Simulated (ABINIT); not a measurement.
GaAs:

```
As Ga
1.0
     2.67506    0.00000    0.00000
     0.00000    5.26948    0.00000
     0.00000    0.00000    2.82210
As Ga
1 1
Direct
  0.00000 0.00000 0.00061
  0.00000 0.50000 0.64939
```

Measurements of this composition are mostly on another form, of space group No. 216.

Base run:

* Program: ABINIT 10.8.3 (patched build)
* Functional: LDA
* Potentials or basis: JTH PAW PBE v2.0
* Cutoff: 544 eV
* k mesh: 10 × 5 × 9
* Occupations: fermi-dirac, width 0.05 eV
* Spin: no spin polarisation

Its results: band gap on the k mesh none (metal or under the smearing width); pressure -5.1 GPa; largest force 0.098 eV/Å.

The run is repeated on the same cell with these changes: functional from LDA to PW91. What comes out?

Band gap on the k mesh none (metal or under the smearing width); pressure 0.1 GPa; largest force 0.069 eV/Å.

PW91 binds less tightly than LDA, so the same cell stands under more pressure.

Caveats: the PAW data sets were made with another functional, which shifts forces and pressure a little.

Wall times with 2 atoms in the input: LDA single point, 55 s; PW91 single point, 64 s. They ran on one thread of Arm Neoverse V1. Launch command: `abinit run.abi > log 2>&1`. This isn't a like-for-like benchmark. The hosts were shared, so the times are rough.
